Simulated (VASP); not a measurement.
# Al2O3 (R-3) in VASP: settings compared

Aim: see how the results for Al2O3 move with the level of theory and the settings. Levels: LDA, PBE, PBEsol, RPBE, revPBE. Tasks: band structure.

Program: VASP 6.6.1. These are calculated values, not measurements. Logs are shortened: lines on timing, memory, paths and dates and some standing lists are left out, and cuts for length are marked.

### Step 1. The crystal as given

It takes space group R-3 (No. 148, trigonal). Conventional cell: a = 4.798 Å, b = 4.798 Å, c = 13.388 Å, α = 90.00°, β = 90.00°, γ = 120.00°. Al (site symmetry 3) is surrounded by 6 O at 1.83 to 2.00 Å. Around Al (site symmetry -3) lie 6 O at 1.92 Å. Around Al (site symmetry -3) lie 6 O at 1.91 Å. O (site symmetry 1) is surrounded by 4 Al at 1.83 to 2.00 Å.

Measurements of this composition are mostly on another form, of space group No. 167.

### Step 2. Band structure, LDA

Contents of POSCAR:

```
Al2O3
1.0
    2.3988000139      1.3849478338      4.4627087000
   -2.3988000139      1.3849478338      4.4627087000
    0.0000000000     -2.7698956675      4.4627087000
Al O
4 6
Direct
    0.6931981500      0.6931981500      0.6931981500
    0.3068018500      0.3068018500      0.3068018500
    0.5000000000      0.5000000000      0.5000000000
    0.0000000000      0.0000000000      0.0000000000
    0.1079725200      0.3960377100      0.7203614700
    0.2796385300      0.8920274800      0.6039622900
    0.6039622900      0.2796385300      0.8920274800
    0.3960377100      0.7203614700      0.1079725200
    0.7203614700      0.1079725200      0.3960377100
    0.8920274800      0.6039622900      0.2796385300
```

Contents of INCAR.step1:

```
  PREC = Accurate
  ENCUT = 520
  EDIFF = 1E-6
  ISMEAR = -1
  SIGMA = 0.05
  LREAL = False
  LASPH = True
  NELM = 100
  ALGO = Normal
  ISIF = 2
  LWAVE = False
  LCHARG = True
```

Contents of KPOINTS.step1:

```
regular mesh
0
Gamma
  5 5 5
```

Contents of INCAR.step2:

```
  PREC = Accurate
  ENCUT = 520
  EDIFF = 1E-6
  ISMEAR = 0
  SIGMA = 0.05
  LREAL = False
  LASPH = True
  NELM = 100
  ALGO = Normal
  ISIF = 2
  LWAVE = False
  LCHARG = False
  ICHARG = 11
```

Contents of KPOINTS.step2:

```
path GLB1,BZGX,QFP1Z,LP
10
line-mode
reciprocal
 0.0000000000  0.0000000000  0.0000000000  G
 0.5000000000  0.0000000000  0.0000000000  L

 0.5000000000  0.0000000000  0.0000000000  L
 0.5000000000  0.2308730922 -0.2308730922  B1

 0.7691269078  0.5000000000  0.2308730922  B
 0.5000000000  0.5000000000  0.5000000000  Z

 0.5000000000  0.5000000000  0.5000000000  Z
 0.0000000000  0.0000000000  0.0000000000  G

 0.0000000000  0.0000000000  0.0000000000  G
 0.3654365461  0.0000000000 -0.3654365461  X

 0.6345634539  0.3654365461  0.0000000000  Q
 0.5000000000  0.5000000000  0.0000000000  F

 0.5000000000  0.5000000000  0.0000000000  F
 0.6345634539  0.6345634539  0.2308730922  P1

 0.6345634539  0.6345634539  0.2308730922  P1
 0.5000000000  0.5000000000  0.5000000000  Z

 0.5000000000  0.0000000000  0.0000000000  L
 0.7691269078  0.3654365461  0.3654365461  P
```

Potentials or basis: VASP PAW LDA potentials, release 64 (Al, O).

The run is started by

```
$ cat potpaw_LDA.64/Al/POTCAR potpaw_LDA.64/O/POTCAR > POTCAR
$ cp INCAR.step1 INCAR
$ cp KPOINTS.step1 KPOINTS
$ mpirun -np 1 vasp_std > vasp.out
$ cp INCAR.step2 INCAR
$ cp KPOINTS.step2 KPOINTS
$ mpirun -np 1 vasp_std > vasp.out
```

OUTCAR:

```text
PREC = Accurate
   ENCUT = 520
   EDIFF = 1E-6
   ISMEAR = 0
   LREAL = False
   LASPH = True
   NELM = 100
   ISIF = 2
   ICHARG = 11

 ion  position               nearest neighbor table
   1  0.693  0.693  0.693-   5 1.83   8 1.83   9 1.83  10 2.00   6 2.00   7 2.00   3 2.59   4 2.79
                             4 2.79   4 2.79   2 2.86   2 2.86   2 2.86   3 3.35   3 3.35   3 3.35
   2  0.307  0.307  0.307-  10 1.83   7 1.83   6 1.83   5 2.00   9 2.00   8 2.00   3 2.59   4 2.79
                             4 2.79   4 2.79   1 2.86   1 2.86   1 2.86   3 3.35   3 3.35   3 3.35
   3  0.500  0.500  0.500-   7 1.92   8 1.92   6 1.92   9 1.92   5 1.92  10 1.92   1 2.59   2 2.59
                             2 3.35   1 3.35   2 3.35   2 3.35   1 3.35   1 3.35
   4  0.000  0.000  0.000-   7 1.91   8 1.91   6 1.91   9 1.91   5 1.91  10 1.91   1 2.79   1 2.79
                             2 2.79   2 2.79   1 2.79   2 2.79
   5  0.108  0.396  0.720-   1 1.83   4 1.91   3 1.92   2 2.00
   6  0.280  0.892  0.604-   2 1.83   4 1.91   3 1.92   1 2.00
   7  0.604  0.280  0.892-   2 1.83   4 1.91   3 1.92   1 2.00
   8  0.396  0.720  0.108-   1 1.83   4 1.91   3 1.92   2 2.00
   9  0.720  0.108  0.396-   1 1.83   4 1.91   3 1.92   2 2.00
  10  0.892  0.604  0.280-   2 1.83   4 1.91   3 1.92   1 2.00

  LATTYP: Found a trigonal (rhomboedric) cell.
 ALAT       =     5.2524366679
 COS(alpha) =     0.5828459811

  Lattice vectors:

 A1 = (   2.3988000139,   1.3849478338,   4.4627087000)
 A2 = (  -2.3988000139,   1.3849478338,   4.4627087000)
 A3 = (   0.0000000000,  -2.7698956675,   4.4627087000)

Analysis of symmetry for initial positions (statically):
=====================================================================
 Subroutine PRICEL returns:
 Original cell was already a primitive cell.

 Routine SETGRP: Setting up the symmetry group for a
 trigonal (rhombohedral) supercell.

 Subroutine GETGRP returns: Found  6 space group operations
 (whereof  6 operations were pure point group operations)
 out of a pool of 12 trial point group operations.

The static configuration has the point symmetry S_6 .

Analysis of symmetry for dynamics (positions and initial velocities):
=====================================================================
 Subroutine PRICEL returns:
 Original cell was already a primitive cell.

 Routine SETGRP: Setting up the symmetry group for a
 trigonal (rhombohedral) supercell.

 Subroutine GETGRP returns: Found  6 space group operations
 (whereof  6 operations were pure point group operations)
 out of a pool of 12 trial point group operations.

The dynamic configuration has the point symmetry S_6 .

 Subroutine INISYM returns: Found  6 space group operations
 (whereof  6 operations are pure point group operations),
 and found     1 'primitive' translations

----------------------------------------------------------------------------------------

                                     Primitive cell

  volume of cell :      88.9564

  direct lattice vectors                    reciprocal lattice vectors
     2.398800014  1.384947834  4.462708700     0.208437551  0.120341476  0.074693052
    -2.398800014  1.384947834  4.462708700    -0.208437551  0.120341476  0.074693052
     0.000000000 -2.769895668  4.462708700     0.000000000 -0.240682952  0.074693052

  length of vectors
     5.252436668  5.252436668  5.252436668     0.252006618  0.252006618  0.252006618

  position of ions in fractional coordinates (direct lattice)
     0.693198150  0.693198150  0.693198150
     0.306801850  0.306801850  0.306801850
     0.500000000  0.500000000  0.500000000
     0.000000000  0.000000000  0.000000000
     0.107972520  0.396037710  0.720361470
     0.279638530  0.892027480  0.603962290
     0.603962290  0.279638530  0.892027480
     0.396037710  0.720361470  0.107972520
     0.720361470  0.107972520  0.396037710
     0.892027480  0.603962290  0.279638530

  ion indices of the primitive-cell ions
   primitive index   ion index
                 1           1
                 2           2
                 3           3
                 4           4
                 5           5
                 6           6
                 7           7
                 8           8
                 9           9
                10          10

----------------------------------------------------------------------------------------

 KPOINTS: path GLB1,BZGX,QFP1Z,LP

Interpolating k-points between supplied coordinates.

 Line segments in fractional coordinates (reciprocal lattice):
    0.000000  0.000000  0.000000  ...  0.500000  0.000000  0.000000
    0.500000  0.000000  0.000000  ...  0.500000  0.230873 -0.230873
    0.769127  0.500000  0.230873  ...  0.500000  0.500000  0.500000
    0.500000  0.500000  0.500000  ...  0.000000  0.000000  0.000000
    0.000000  0.000000  0.000000  ...  0.365437  0.000000 -0.365437
    0.634563  0.365437  0.000000  ...  0.500000  0.500000  0.000000
    0.500000  0.500000  0.000000  ...  0.634563  0.634563  0.230873
    0.634563  0.634563  0.230873  ...  0.500000  0.500000  0.500000
    0.500000  0.000000  0.000000  ...  0.769127  0.365437  0.365437

 Generated    10 points on each line segment, for a total of     90 k-points:

 Following reciprocal coordinates:
            Coordinates               Weight
  0.000000  0.000000  0.000000      0.011111
  0.055556  0.000000  0.000000      0.011111
  0.111111  0.000000  0.000000      0.011111
  0.166667  0.000000  0.000000      0.011111
  0.222222  0.000000  0.000000      0.011111
  0.277778  0.000000  0.000000      0.011111
[... 16 lines left out ...]
  0.709321  0.500000  0.290679      0.011111
  0.679418  0.500000  0.320582      0.011111
 [... further k-points ...]
   k-points           NKPTS =     90   k-points in BZ     NKDIM =     90   number of bands    NBANDS=     30
   number of dos      NEDOS =    301   number of ions     NIONS =     10
   total plane-waves  NPLWV =  64000
   dimension x,y,z NGX =    40 NGY =   40 NGZ =   40
   dimension x,y,z NGXF=    80 NGYF=   80 NGZF=   80
   ions per type =               4   6
   NGX,Y,Z   is equivalent  to a cutoff of  12.66, 12.66, 12.66 a.u.
   NGXF,Y,Z  is equivalent  to a cutoff of  25.32, 25.32, 25.32 a.u.
 SYSTEM =  unknown system
   PREC   = accura    normal or accurate (medium, high low for compatibility)
   ISTART =      0    job   : 0-new  1-cont  2-samecut
   ICHARG =     11    charge: 1-file 2-atom 10-const
   ISPIN  =      1    spin polarized calculation?
   LNONCOLLINEAR =      F non collinear calculations
   LSORBIT =      F    spin-orbit coupling
   LASPH  =      T    aspherical Exc in radial PAW
   ENCUT  =  520.0 eV  38.22 Ry    6.18 a.u.   9.77  9.77  9.77*2*pi/ulx,y,z
   NELM   =    100;   NELMIN=  2; NELMDL=  0     # of ELM steps
   EDIFF  = 0.1E-05   stopping-criterion for ELM
   LREAL  =      F    real-space projection
   EDIFFG = 0.1E-04   stopping-criterion for IOM
   NSW    =      0    number of steps for IOM
   IBRION =     -1    ionic relax: 0-MD 1-quasi-New 2-CG
   NFREE  =      0    steps in history (QN), initial steepest desc. (CG)
   ISIF   =      2    stress and relaxation
   ISYM   =      2    0-nonsym 1-usesym 2-fastsym
   POTIM  = 0.5000    time-step for ionic-motion
   TEBEG  =    0.0;   TEEND  =   0.0 temperature during run
   PSTRESS=    0.0 pullay stress
   NELECT =      48.0000    total number of electrons
   NUPDOWN=      -1.0000    fix difference up-down
   EMIN   =  10.00;   EMAX   =-10.00  energy-range for DOS
   EFERMI =   0.00;   METHOD = LEGACY
   ISMEAR =     0;   SIGMA  =   0.05  broadening in eV -4-tet -1-fermi 0-gaus
   EFERMI_NEDOS =   21; number of points for ismear=-14 and -15
   IALGO  =     38    algorithm
   IMIX   =      4    mixing-type and parameters
     AMIX     =   0.40;   BMIX     =  1.00
     AMIX_MAG =   1.60;   BMIX_MAG =  1.00
  volume/ion in A,a.u.               =       8.90        60.03
  Fermi-wavevector in a.u.,A,eV,Ry     =   1.332793  2.518614 24.168548  1.776338
  Thomas-Fermi vector in A             =   2.461701
   LORBIT       =      0    0 simple, 1 ext, 2 COOP (PROOUT), +10 PAW based schemes
   GGA     = CA    functional components
   LHFCALC =     F    Hartree Fock is set to
   AEXX    =    0.0000 exact exchange contribution
   IVDW    =     0    specifies the selected vdW correction
   LEPSILON=     F    determine dielectric tensor
   LRPA    =     F    only Hartree local field effects (RPA)
 non-spin polarized calculation
 Gauss-broadening in eV      SIGMA  =   0.05
  energy-cutoff  :      520.00
  volume of cell :       88.96
 maximum number of plane-waves:      2419
 NGX is ok and might be reduce to    40

 number of electron      47.9999997 magnetization

 Free energy of the ion-electron system (eV)
  ---------------------------------------------------
  ext. energy  EPLUGINS =         0.00000000
  ---------------------------------------------------
  free energy    TOTEN  =       -82.33741822 eV

  energy without entropy =      -82.33741822  energy(sigma->0) =      -82.33741822

 E-fermi :   5.4331     XC(G=0): -11.8376

 val. band max:        5.1313296445   @ k =   0.1218   0.0000  -0.1218
 cond. band min:      11.1159382365   @ k =   0.0000   0.0000   0.0000
 fundamental gap:      5.9846085920
 Fermi energy:         5.4330620781

 k-point     1 :       0.0000    0.0000    0.0000
  band No.  band energies     occupation
      1     -13.8816      2.00000
      2     -11.3923      2.00000
      3     -11.0329      2.00000
      4     -11.0329      2.00000
      5     -11.0203      2.00000
      6     -11.0203      2.00000
[... 22 lines left out ...]
     29      16.6294      0.00000
     30      16.6303      0.00000
[... 728 lines left out ...]
  band No.  band energies     occupation
      1     -13.0471      2.00000
      2     -12.0649      2.00000
      3     -11.6379      2.00000
      4     -11.4878      2.00000
      5     -10.8409      2.00000
      6     -10.8059      2.00000
[... 22 lines left out ...]
     29      15.8133      0.00000
     30      16.1005      0.00000

 [... further k-points ...]

------------------------ aborting loop because EDIFF is reached ----------------------------------------

  FORCE on cell =-STRESS in cart. coord.  units (eV):
  Direction    XX          YY          ZZ          XY          YZ          ZX
  --------------------------------------------------------------------------------------
  -------------------------------------------------------------------------------------
  Total       -2.1159301     -2.1159301     -1.8668523     -0.0000000     -0.0000000      0.0000000
  in kB      -38.1096232    -38.1096232    -33.6235284     -0.0000000     -0.0000000      0.0000000
  external PRESSURE =     -36.6142582 kB  Pullay stress =       0.0000000 kB

 VOLUME and BASIS-vectors are now :
 -----------------------------------------------------------------------------
  energy-cutoff  :      520.00
  volume of cell :       88.96
      direct lattice vectors                 reciprocal lattice vectors
     2.398800014  1.384947834  4.462708700     0.208437551  0.120341476  0.074693052
    -2.398800014  1.384947834  4.462708700    -0.208437551  0.120341476  0.074693052
     0.000000000 -2.769895668  4.462708700     0.000000000 -0.240682952  0.074693052

 POSITION                                       TOTAL-FORCE (eV/Angst)
 -----------------------------------------------------------------------------------
      0.00000      0.00000      9.28062        -0.000000      0.000000      0.031217
      0.00000      0.00000      4.10750        -0.000000     -0.000000     -0.031217
      0.00000      0.00000      6.69406        -0.000000     -0.000000     -0.000000
      0.00000      0.00000      0.00000        -0.000000     -0.000000     -0.000000
     -0.69101     -1.29730      5.46401         0.035204     -0.004698     -0.013997
     -1.46900     -0.05022      7.92411         0.013533     -0.032837      0.013997
      0.77799     -1.24708      7.92411         0.021671      0.028139      0.013997
     -0.77799      1.24708      5.46401        -0.021671     -0.028139     -0.013997
      1.46900      0.05022      5.46401        -0.013533      0.032837     -0.013997
      0.69101      1.29730      7.92411        -0.035204      0.004698      0.013997
 -----------------------------------------------------------------------------------
    total drift:                                0.000000     -0.000000      0.000000

  FREE ENERGIE OF THE ION-ELECTRON SYSTEM (eV)
  ---------------------------------------------------
  free  energy   TOTEN  =       -82.3374182243 eV

  energy  without entropy=      -82.3374182243  energy(sigma->0) =      -82.33741822
```

Run time: 3.9 min. Hardware: 1 thread of Intel Xeon Platinum 8375C at 2.90GHz (Ice Lake), shared host; peak memory 0.29 GiB.

Results:

```
Band gap on the k mesh  : 5.99 eV, indirect (least direct gap 6.01 eV)
Band gap along the path : 5.98 eV, indirect (least direct gap 6.01 eV)
```

Levels at the corners of the path, in eV from the valence-band top:
```csv
point,band 20,band 21,band 22,band 23,band 24,band 25,band 26,band 27,band 28,band 29
Γ,-0.78,-0.78,-0.05,-0.02,-0.02,5.98,8.82,10.64,11.49,11.50
L,-1.01,-1.00,-0.90,-0.23,-0.23,8.96,9.10,9.31,9.49,11.39
L,-1.01,-1.00,-0.90,-0.23,-0.23,8.96,9.10,9.31,9.49,11.38
B1,-1.06,-0.87,-0.80,-0.52,-0.30,9.01,9.29,9.66,10.07,10.20
B,-1.06,-0.87,-0.80,-0.52,-0.30,9.01,9.29,9.66,10.07,10.20
Z,-1.41,-0.82,-0.82,-0.07,-0.07,8.17,8.20,10.32,11.27,12.17
Z,-1.41,-0.82,-0.82,-0.07,-0.07,8.17,8.20,10.32,11.27,12.20
Γ,-0.78,-0.78,-0.05,-0.02,-0.02,5.98,8.82,10.64,11.49,11.50
Γ,-0.78,-0.78,-0.05,-0.02,-0.02,5.98,8.82,10.64,11.49,11.50
X,-1.01,-0.87,-0.73,-0.45,-0.32,8.77,9.29,9.57,9.95,10.25
Q,-1.01,-0.87,-0.73,-0.45,-0.32,8.77,9.29,9.57,9.95,10.25
F,-1.18,-0.90,-0.78,-0.45,-0.40,9.15,9.15,9.79,10.18,10.45
F,-1.18,-0.90,-0.78,-0.45,-0.40,9.15,9.15,9.79,10.18,10.45
P1,-1.28,-0.93,-0.75,-0.62,-0.33,9.30,9.32,9.68,10.08,10.28
P1,-1.28,-0.93,-0.75,-0.62,-0.33,9.30,9.32,9.68,10.08,10.28
Z,-1.41,-0.82,-0.82,-0.07,-0.07,8.17,8.20,10.32,11.27,12.19
L,-1.01,-1.00,-0.90,-0.23,-0.23,8.96,9.10,9.31,9.49,11.37
P,-1.28,-0.93,-0.75,-0.62,-0.33,9.30,9.32,9.68,10.08,10.28
```

Caveat: the log is that of the step along the path at fixed density, whose energy, stress, charges and moments have no meaning.

### Step 3. Band structure, PBE

POSCAR is that of step 2.

INCAR.step1, as its differences from that of step 2:

```diff
@@ -12 +12,2 @@
   LCHARG = True
+  GGA = PE
```

KPOINTS.step1 is that of step 2.

INCAR.step2, as its differences from that of step 2:

```diff
@@ -12,2 +12,3 @@
   LCHARG = False
+  GGA = PE
   ICHARG = 11
```

KPOINTS.step2 is that of step 2.

Potentials or basis: VASP PAW PBE potentials, release 64 (Al, O).

The run is started by

```
$ cat potpaw_PBE.64/Al/POTCAR potpaw_PBE.64/O/POTCAR > POTCAR
$ cp INCAR.step1 INCAR
$ cp KPOINTS.step1 KPOINTS
$ mpirun -np 1 vasp_std > vasp.out
$ cp INCAR.step2 INCAR
$ cp KPOINTS.step2 KPOINTS
$ mpirun -np 1 vasp_std > vasp.out
```

Run time: 3.7 min. Hardware: 1 thread of Intel Xeon Platinum 8375C at 2.90GHz (Ice Lake), shared host; peak memory 0.33 GiB.

Results (log left out):

- Band gap on the k mesh: 6.07 eV, indirect (least direct gap 6.09 eV)
- Band gap along the path: 6.06 eV, indirect (least direct gap 6.09 eV)

Levels at the corners of the path, in eV from the valence-band top:
| point | band 20 | band 21 | band 22 | band 23 | band 24 | band 25 | band 26 | band 27 | band 28 | band 29 |
| --- | --- | --- | --- | --- | --- | --- | --- | --- | --- | --- |
| Γ | -0.77 | -0.77 | -0.05 | -0.02 | -0.02 | 6.06 | 9.01 | 10.90 | 11.71 | 11.71 |
| L | -0.99 | -0.99 | -0.88 | -0.23 | -0.22 | 9.15 | 9.29 | 9.48 | 9.72 | 11.63 |
| L | -0.99 | -0.99 | -0.88 | -0.23 | -0.22 | 9.15 | 9.29 | 9.48 | 9.72 | 11.62 |
| B1 | -1.04 | -0.86 | -0.78 | -0.51 | -0.30 | 9.21 | 9.53 | 9.86 | 10.24 | 10.42 |
| B | -1.04 | -0.86 | -0.78 | -0.51 | -0.30 | 9.21 | 9.53 | 9.86 | 10.24 | 10.42 |
| Z | -1.39 | -0.81 | -0.81 | -0.07 | -0.07 | 8.28 | 8.39 | 10.56 | 11.59 | 12.40 |
| Z | -1.39 | -0.81 | -0.81 | -0.07 | -0.07 | 8.28 | 8.39 | 10.56 | 11.59 | 12.43 |
| Γ | -0.77 | -0.77 | -0.05 | -0.02 | -0.02 | 6.06 | 9.01 | 10.90 | 11.71 | 11.71 |
| Γ | -0.77 | -0.77 | -0.05 | -0.02 | -0.02 | 6.06 | 9.01 | 10.90 | 11.71 | 11.72 |
| X | -1.00 | -0.85 | -0.71 | -0.44 | -0.31 | 8.98 | 9.51 | 9.74 | 10.19 | 10.46 |
| Q | -1.00 | -0.85 | -0.71 | -0.44 | -0.31 | 8.98 | 9.51 | 9.74 | 10.19 | 10.46 |
| F | -1.15 | -0.88 | -0.76 | -0.44 | -0.39 | 9.36 | 9.38 | 9.97 | 10.38 | 10.72 |
| F | -1.15 | -0.88 | -0.76 | -0.44 | -0.39 | 9.36 | 9.38 | 9.97 | 10.38 | 10.72 |
| P1 | -1.26 | -0.91 | -0.74 | -0.60 | -0.32 | 9.53 | 9.55 | 9.91 | 10.27 | 10.41 |
| P1 | -1.26 | -0.91 | -0.74 | -0.60 | -0.32 | 9.53 | 9.55 | 9.91 | 10.27 | 10.41 |
| Z | -1.39 | -0.81 | -0.81 | -0.07 | -0.07 | 8.28 | 8.39 | 10.56 | 11.59 | 12.42 |
| L | -0.99 | -0.99 | -0.88 | -0.23 | -0.22 | 9.15 | 9.29 | 9.48 | 9.72 | 11.61 |
| P | -1.26 | -0.91 | -0.74 | -0.60 | -0.32 | 9.53 | 9.55 | 9.91 | 10.27 | 10.41 |

Caveat: the log is that of the step along the path at fixed density, whose energy, stress, charges and moments have no meaning.

(Continued in part 2 of 2.)
